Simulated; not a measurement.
## Defects and dopants in EuMg2Bi2

Calculated with a plane-wave PAW code (scalar-relativistic, PAW set soft_2), not measured. The host crystal, relaxed (Kohn–Sham gap 0.00 eV):

```
Eu Mg Bi
1.0
     4.77217    0.00000    0.00000
    -2.38609    4.13282    0.00000
     0.00000    0.00000    7.66608
Eu Mg Bi
1 2 2
Direct
  0.00000 0.00000 0.00000
  0.66667 0.33333 0.63033
  0.33333 0.66667 0.36967
  0.66667 0.33333 0.24250
  0.33333 0.66667 0.75750
```

Atoms are relaxed in small periodic supercells at the host's cell. Formation energies are those of the neutral defect, with atoms from and to the elements' standard states and no corrections; they are left out where an element with a U changes, an open 4f shell is known to end too high at times, atoms moved far or the cell holds a carrier in a band. Distances are those to the atoms of the nearest element, out to 1.25 times the shortest (mean and range); atoms of other elements can lie among them. They are left out where the atom moved off its site or the cell is too small to hold the shell. Moments under 0.05 μB aren't shown.

```
                            defect  method  host atoms  formation energy (eV)  moment on the added atom (μB)  nearest element, host → defect (Å)  notes
Eu on a Bi site + Bi on an Eu site  PBEsol          20                      –                              –                                   –  c d e
                   Li interstitial  PBEsol          20                  -0.15                              –                   6 Mg: 2.93 → 3.02    e f
                  Gd on an Eu site  PBEsol          20                   0.63                           6.92                   6 Bi: 3.32 → 3.28    a e
                   Lu on a Bi site  PBEsol          20                      –                           0.24                                   –  b c d
```

Notes: a, Gd without a U keeps its half-filled shell, but its 4f levels lie too near the Fermi level; b, atoms kept the symmetry of the start, so a distorted state could lie lower; c, atoms moved by 0.8 Å or more, so the name tells the start and not the end, and no energy is given; d, most atoms moved far, the host may distort by itself; e, one start alone; f, one start site alone, and another structure may lie lower.

Caveats: 4f shell without a U, which puts 4f levels too near the Fermi level; open f or d shells may hold a state above the lowest; small cells.

Wall time of the runs, where recorded: PBEsol cell relaxation (4 runs, 5 atoms), 10 to 32 s each; PBEsol single point (4 runs, 20 atoms), 11 to 33 s each; PBEsol relaxation (4 runs, 20 to 21 atoms), 3.2 to 14 min each. They ran on 8 threads of various AMD EPYC and Arm Neoverse processors. Launch command: `dft run input.yaml --threads 8 --pin off --max-ram 14336MiB --backend cpu --events-out ev --progress --plain --runs-dir out`. Each time covers all that its run computed. The machines were shared, so the times are rough. The program was a development build.
